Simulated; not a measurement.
The system is EuAl4.

```
Eu Al
1.0
    -2.16794    2.16794    5.59596
     2.16794   -2.16794    5.59596
     2.16794    2.16794   -5.59596
Eu Al
1 4
Direct
  0.00000 0.00000 0.00000
  0.38578 0.38578 0.00000
  0.61422 0.61422 0.00000
  0.25000 0.75000 0.50000
  0.75000 0.25000 0.50000
```

The cell is a database's computed one.

Base run:

```yaml
Program: an electronic-structure code
Functional: PBE
Potentials_or_basis: built-in PAW
Cutoff: "420 eV (not typed: the program's choice for these potentials)"
k_mesh: 7 × 7 × 7
Occupations: fermi-dirac, width 0.05 eV
Spin: collinear spin, ferromagnetic start
Starting_moments: "[14.0, 0.0, 0.0, 0.0, 0.0] μB"
Fixed_moment: 14 μB
```

Its results: pressure 10.4 GPa; site moments Eu +7.48; Al +0.52, +0.55 μB; largest force 0.634 eV/Å.

Question: The run is repeated on the same cell with these changes: fixed moment from 14 μB to 3.5 μB; moments at the start from [14.0, 0.0, 0.0, 0.0, 0.0] to [3.5, 0.0, 0.0, 0.0, 0.0]. What comes out?

Answer: Pressure 1.9 GPa; site moments Eu +6.09; Al -0.22 μB; largest force 0.210 eV/Å.

Caveats: the total moment is fixed, so each spin has its own Fermi level; the thresholds are loose for stress.

Cost: of two timed runs behind this (PBE single point; inputs of 5 atoms), the shorter took 11 s of wall time and the longer 14 s, on 2 threads of Arm Neoverse V1. Launch command: `dft run input.yaml --threads 2 --pin off --max-ram 5632MiB --backend cpu --events-out ev --progress --plain --runs-dir out`. The hosts were shared, and the program was a development build.
